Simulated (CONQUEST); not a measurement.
The system is SiRu.

```xyz
2
Lattice="2.9161 0.0000 0.0000 0.0000 2.9161 0.0000 0.0000 0.0000 2.9161" Properties=species:S:1:pos:R:3 pbc="T T T"
Ru    0.0000    0.0000    0.0000
Si    1.4581    1.4581    1.4581
```

The cell comes from a database or a generator and needn't be the stable form of this composition.

```yaml
Program: CONQUEST 1.3
Task: single point
Functional: PBE
Potentials_or_basis: PseudoDojo NC PBE, DZP, grid cutoff 120 Ha
k_mesh: 9 × 9 × 9
Occupations: fermi-dirac, width 0.05 eV
Spin: no spin polarisation
```

On this cell: pressure 11.9 GPa; largest force zero by symmetry; band gap on the k mesh none (metal or under the smearing width).

The same run follows on a disturbed copy (atoms moved at random, drawn with an rms of 0.05 Å):

```
Ru Si
1.0
     2.91612    0.00000    0.00000
     0.00000    2.91612    0.00000
     0.00000    0.00000    2.91612
Ru Si
1 1
Direct
  0.99249 0.98727 0.00676
  0.50974 0.51272 0.50381
```

Task: What does the disturbed cell give?

Result: The energy (extrapolated to zero smearing) moves by +11.1 meV/atom; pressure 12.2 GPa; largest force 0.503 eV/Å; band gap on the k mesh none (metal or under the smearing width).

Forces on the atoms (eV/Å):
```
Ru   0.278  0.405 -0.045
Si  -0.282 -0.415  0.047
```

Stress tensor (GPa, compression positive):
```
12.18  0.82  0.16
 0.82 11.98 -0.02
 0.16 -0.02 12.33
```

Caveats: the basis of atomic orbitals isn't converged, which shifts pressures, moduli and gaps.

Run times: of two timed runs behind this (PBE single point), the shorter took 2.4 min of wall time and the longer 2.5 min, on one thread of Intel Xeon Platinum 8259CL (Skylake/Cascade Lake). Launch command: `Conquest`. The hosts were shared with other jobs, which can slow a run.
